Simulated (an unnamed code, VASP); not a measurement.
**ZrSi in VASP and in the unnamed code**

```
Zr Si
1.0
    -2.45455    2.45455    2.90832
     2.45455   -2.45455    2.90832
     2.45455    2.45455   -2.90832
Zr Si
2 2
Direct
  0.75000 0.25000 0.50000
  0.00000 0.00000 0.00000
  0.25000 0.75000 0.50000
  0.50000 0.50000 0.00000
```

Alike in both runs: task single point; functional PBE; k mesh 12 × 12 × 12; occupations gaussian, width 0.1 eV; no spin polarisation.

```csv
,VASP,unnamed code
version,VASP 6.6.1,unnamed code
potentials or method,"VASP PAW PBE potentials, release 64 (Zr_sv, Si)","scalar-relativistic, plane waves, PAW"
plane-wave cutoff (eV),520,420
valence electrons in the cell,32,32
```

VASP gave:

| Item | Value |
| --- | --- |
| gap on the k mesh at the Fermi level (eV) | none |
| pressure (GPa) | 4.2 |
| largest component of the traceless stress (GPa) | 4.95 |

Task: What did the unnamed code give for the same quantities?

Result: gap on the k mesh at the Fermi level (eV): none; pressure (GPa): 4.2; largest component of the traceless stress (GPa): 4.96.

A gap of «none» marks a metal or a gap that the smearing closes. With one functional, cell and mesh, what is left measures potentials, basis and numerics.
